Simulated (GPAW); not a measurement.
Wanted: an ASE script for a GPAW 26.7.0 run.

- Task: band structure
- Functional: vdW-DF
- Potentials or basis: GPAW PAW data sets (gpaw-data 1.2.1)
- Cutoff: 600 eV
- Basis: pw
- k mesh: 6 × 6 × 3
- Occupations: fermi-dirac, width 0.05 eV
- Spin: spin-orbit coupling, no magnetisation
- Maxiter: 150
- Band path: GMKGALHA,LM,KH
- Band points: 100
- spin axis theta (degrees): 0
- spin axis phi (degrees): 0
- Soc after scf: second variation

The system is SnS2 (Berndtite-2T).

```xyz
3
Lattice="3.6390 0.0000 0.0000 -1.8195 3.1515 0.0000 0.0000 0.0000 5.8680" Properties=species:S:1:pos:R:3 pbc="T T T"
Sn    0.0000    0.0000    0.0000
S     1.8195    1.0505    4.4010
S     0.0000    2.1010    1.4670
```

The input as run:

run.py

```python
import numpy as np
from ase import Atoms
from ase.dft.bandgap import bandgap
from ase.io import write
from gpaw import GPAW, PW
from gpaw.spinorbit import soc_eigenstates

atoms = Atoms(['Sn', 'S', 'S'],
              cell=[[3.639, 0.0, 0.0],
                    [-1.8195, 3.1514664444, 0.0],
                    [0.0, 0.0, 5.868]],
              scaled_positions=[[0.0, 0.0, 0.0],
                                [0.6666666667, 0.3333333333, 0.75],
                                [0.3333333333, 0.6666666667, 0.25]],
              pbc=True)

calc = GPAW(mode=PW(600),
            xc={'name': 'vdW-DF', 'backend': 'libvdwxc'},
            kpts={'size': (6, 6, 3), 'gamma': True},
            occupations={'name': 'fermi-dirac', 'width': 0.05},
            nbands=24,
            convergence={'density': 1e-05, 'energy': 1e-05},
            maxiter=150,
            txt='gpaw.txt')
atoms.calc = calc
energy = atoms.get_potential_energy()
forces = atoms.get_forces()
calc.write('gs.gpw')
write('result.traj', atoms)
print(f'Energy: {energy:.6f} eV')
print('Forces (eV/A):')
print(forces.round(4))
print('Fermi level:', round(calc.get_fermi_level(), 4), 'eV')
print(f'Gap: {bandgap(calc)[0]:.4f} eV, direct: {bandgap(calc, direct=True)[0]:.4f} eV')

path = atoms.cell.bandpath('GMKGALHA,LM,KH', npoints=100, eps=1e-4)
bs_calc = calc.fixed_density(kpts=path, symmetry='off', nbands=38,
                             convergence={'bands': 'CBM+6.0', 'eigenstates': 1e-6}, txt='bands.txt')
bs = bs_calc.band_structure()
bs.write('bs.json')
print(f'Gap on the path: {bandgap(bs_calc)[0]:.4f} eV')

soc = soc_eigenstates(bs_calc, theta=0, phi=0)
np.savetxt('soc_bands.dat', soc.eigenvalues(), fmt='%.4f')
mesh = soc_eigenstates('gs.gpw', theta=0, phi=0)
np.savetxt('soc_mesh.dat', mesh.eigenvalues(), fmt='%.4f')
print('Fermi level with spin-orbit coupling:', round(mesh.fermi_level, 4), 'eV')
```

Potentials or basis: GPAW PAW data sets (gpaw-data 1.2.1), pw.

Run with:

```sh
$ OMP_NUM_THREADS=1 python run.py
```

It gave:

| Property | Result |
| --- | --- |
| Largest force | 0.600 eV/Å |
| Band gap on the k mesh | 1.51 eV, indirect (least direct gap 2.04 eV) |
| Band gap along the path | 1.51 eV, indirect (least direct gap 2.03 eV) |

Caveat: spin-orbit coupling was added after a scalar SCF, so levels and gaps hold it while energy, forces, pressure and moments don't; this program's spin-orbit splittings come out too wide for heavy elements; the PAW data sets were made with another functional, which shifts forces and pressure a little.

Wall time 100 s on 1 thread of Arm Neoverse V1, on a shared host, peak memory 0.43 GiB.
